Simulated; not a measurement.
# V₂O₅ — quadrupolar parameters

The cell is a computed structure from the Materials Project (it need not be an observed phase).

Space group Pnma (No. 62); a = 7.7956, b = 6.4912, c = 7.5237 Å.

| site | Wyckoff | site symmetry | x | y | z |
| --- | --- | --- | --- | --- | --- |
| V1 | 4c | .m. | 0.1691 | 0.2500 | 0.7404 |
| V5 | 4c | .m. | 0.1191 | 0.7500 | 0.6227 |
| O9 | 4c | .m. | 0.0555 | 0.2500 | 0.5120 |
| O10 | 4c | .m. | 0.1359 | 0.7500 | 0.1729 |
| O11 | 8d | 1 | 0.1205 | 0.5316 | 0.7519 |
| O13 | 4c | .m. | 0.2051 | 0.2500 | 0.9845 |

One atom of each set is listed.

Computed with an electronic-structure code: DFT, PBE, plane waves and PAW, scalar-relativistic, 420 eV cutoff, Γ-centred 3×4×3 k-points, Fermi–Dirac smearing 0.02 eV.

V_zz is the principal component of the electric field gradient with the largest magnitude, η = (V_xx − V_yy)/V_zz and C_Q = eQV_zz/h.

⁵¹V: I = 7/2, Q = -52.00 mb; ¹⁷O: I = 5/2, Q = -25.58 mb. Q values from Pyykkö, Mol. Phys. 116, 1328 (2018).

**Question.** What field gradients does the calculation give at each kind of site?

**Answer.** 

```json
{"site": "V1", "atoms": "4", "first shell": "5 O at 1.60–1.93 Å", "V_zz (10²¹ V/m²)": "-1.57", "η": "0.86", "C_Q (MHz)": "1.98"}
{"site": "V5", "atoms": "4", "first shell": "4 O at 1.70–1.72 Å", "V_zz (10²¹ V/m²)": "2.16", "η": "0.70", "C_Q (MHz)": "-2.72"}
{"site": "O9", "atoms": "4", "first shell": "2 V at 1.70–1.93 Å, angle 154°", "V_zz (10²¹ V/m²)": "3.98", "η": "0.13", "C_Q (MHz)": "-2.46"}
{"site": "O10", "atoms": "4", "first shell": "1 V at 1.60 Å; also 1 V at 2.47 Å", "V_zz (10²¹ V/m²)": "1.08", "η": "0.81", "C_Q (MHz)": "-0.666"}
{"site": "O11", "atoms": "8", "first shell": "2 V at 1.72–1.87 Å, angle 141°", "V_zz (10²¹ V/m²)": "3.83", "η": "0.49", "C_Q (MHz)": "-2.37"}
{"site": "O13", "atoms": "4", "first shell": "2 V at 1.72–1.86 Å, angle 136°", "V_zz (10²¹ V/m²)": "3.12", "η": "0.27", "C_Q (MHz)": "-1.93"}
```

At O11 and O13 V_zz runs parallel to the line that joins its two neighbours (within 5°) in each case. At O9 V_zz points along the longer of its two bonds, to V (within 3°).

The largest force is 0.5 eV/Å, so the atoms aren't at the calculated equilibrium and relaxing them would move these values.

Hardware: 1 thread of Intel Xeon Platinum 8488C (Sapphire Rapids) (x86_64; 64 cores open to the job, memory cap 2.5 GiB, no GPU), a shared host with a load of 0.7 a core. Wall time 53 s, CPU time 52 s, peak memory 1 GiB.
